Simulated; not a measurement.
**NaInGe2O6: Electric field gradients**

The cell is a refined structure from the COD whose atoms were relaxed with PBE, the cell held.

Space group C2/c (No. 15); a = 10.2215, b = 9.1814, c = 5.5931 Å, β = 107.13°.

```
site  Wyckoff  site symmetry       x       y       z
  Na       4e              2  0.5000  0.8055  0.7500
  In       4e              2  0.5000  0.3978  0.7500
  Ge       8f              1  0.2924  0.0911  0.7454
  O9       8f              1  0.3568  0.2623  0.8445
 O13       8f              1  0.1119  0.0840  0.6447
 O17       8f              1  0.3634  0.0283  0.5071
```

One atom of each set is listed; the run and its k-mesh use a cell of 20 atoms with edges of 6.87, 6.87, 5.59 Å.

Computed with an electronic-structure code: DFT, r2SCAN, plane waves and PAW, scalar-relativistic, 500 eV cutoff, Γ-centred 4×4×4 k-points, Fermi–Dirac smearing 0.02 eV.

C_Q = eQV_zz/h, which is 24.18 MHz for Q = 1 b and V_zz = 10²¹ V/m²; η = (V_xx − V_yy)/V_zz.

²³Na: I = 3/2, Q = 104.0 mb; 113In: I = 9/2, Q = 761.0 mb; ⁷³Ge: I = 9/2, Q = -196.0 mb; ¹⁷O: I = 5/2, Q = -25.58 mb. Q values from Pyykkö, Mol. Phys. 116, 1328 (2018).

```
site  atoms                                                first shell  V_xx, V_yy, V_zz (10²¹ V/m²)     η  C_Q (MHz)
  Na      2                                         8 O at 2.39–2.74 Å            -0.15, -0.96, 1.10  0.74       2.77
  In      2                                         6 O at 2.10–2.23 Å             1.40, 1.52, -2.92  0.04      -53.7
  Ge      4                                         4 O at 1.73–1.80 Å             2.49, 4.84, -7.33  0.32       34.8
  O9      4        1 Ge at 1.73 Å, 1 In at 2.10 Å; also 1 Na at 2.39 Å           -3.34, -7.45, 10.79  0.38      -6.68
 O13      4   1 Ge at 1.76 Å, 2 In at 2.17–2.23 Å; also 1 Na at 2.49 Å            -1.27, -7.75, 9.02  0.72      -5.58
 O17      4  2 Ge at 1.79–1.80 Å, angle 130°; also 2 Na at 2.62–2.74 Å           -2.46, -9.13, 11.59  0.58      -7.17
```

At O9 V_zz points along the shorter of its two bonds, to Ge (within 11°). At O13 V_zz points along its shortest bond, to Ge (within 7°). At O17 V_zz runs parallel to the line that joins its two neighbours (within 2°).

The largest force is 0.4 eV/Å, so the atoms aren't at the calculated equilibrium and relaxing them would move these values. Without spin–orbit coupling (the program notes it for In) the gradients can shift by some per cent, and by up to a factor of two, as the program warns.

The run took 2 min of wall time (2 min of CPU time) and 1.4 GiB at its peak, on 1 thread of Arm Neoverse V2 (aarch64; 8 cores open to the job, memory cap 3.0 GiB, no GPU), a shared host with a load of 0.7 a core.
